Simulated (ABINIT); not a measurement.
The system is SrGa2H2.

```
CELL_PARAMETERS angstrom
4.39320 0.00000 0.00000
-2.19660 3.80462 0.00000
0.00000 0.00000 4.69900
ATOMIC_POSITIONS crystal
Sr 0.00000 0.00000 0.00000
Ga 0.66667 0.33333 0.53440
Ga 0.33333 0.66667 0.46560
H 0.66667 0.33333 0.89330
H 0.33333 0.66667 0.10670
```

| Quantity | Value |
| --- | --- |
| Program | ABINIT 10.8.3 (patched build) |
| Task | single point |
| Functional | PBE |
| Potentials or basis | JTH PAW PBE v2.0 |
| Cutoff | 680 eV |
| k mesh | 7 × 7 × 6 |
| Occupations | fermi-dirac, width 0.05 eV |
| Spin | no spin polarisation |

On this cell: pressure 0.9 GPa; largest force 0.132 eV/Å; band gap on the k mesh none (metal or under the smearing width).

The same run follows on a disturbed copy (atoms moved at random, drawn with an rms of 0.05 Å):

```
Sr Ga H
1.0
     4.39320    0.00000    0.00000
    -2.19660    3.80462    0.00000
     0.00000    0.00000    4.69900
Sr Ga H
1 2 2
Direct
  0.00834 0.01146 0.99124
  0.65767 0.33328 0.54370
  0.34112 0.66820 0.47549
  0.67981 0.33769 0.88583
  0.33599 0.66738 0.11269
```

Q: What changes?

A: The energy (extrapolated to zero smearing) moves by +12.4 meV/atom; pressure 1.5 GPa; largest force 0.881 eV/Å; band gap on the k mesh none (metal or under the smearing width).

Forces in eV/Å, atoms in the order of the input:
```
Sr  -0.014 -0.122  0.213
Ga   0.461  0.043 -0.749
Ga  -0.409  0.031 -0.201
H   -0.060  0.010  0.780
H    0.021  0.037 -0.042
```

Stress tensor (GPa, compression positive):
```
 0.89 -0.38 -0.08
-0.38  0.83 -0.10
-0.08 -0.10  2.90
```

Caveats: the atomic spheres overlap (some runs).

Timing: of two timed runs behind this (PBE single point; inputs of 5 atoms), the shorter needed 1.8 min of wall time and the longer 10 min, on one thread of Arm Neoverse V1. Launch command: `abinit run.abi > log 2>&1`. The hosts were shared, so the times are rough.
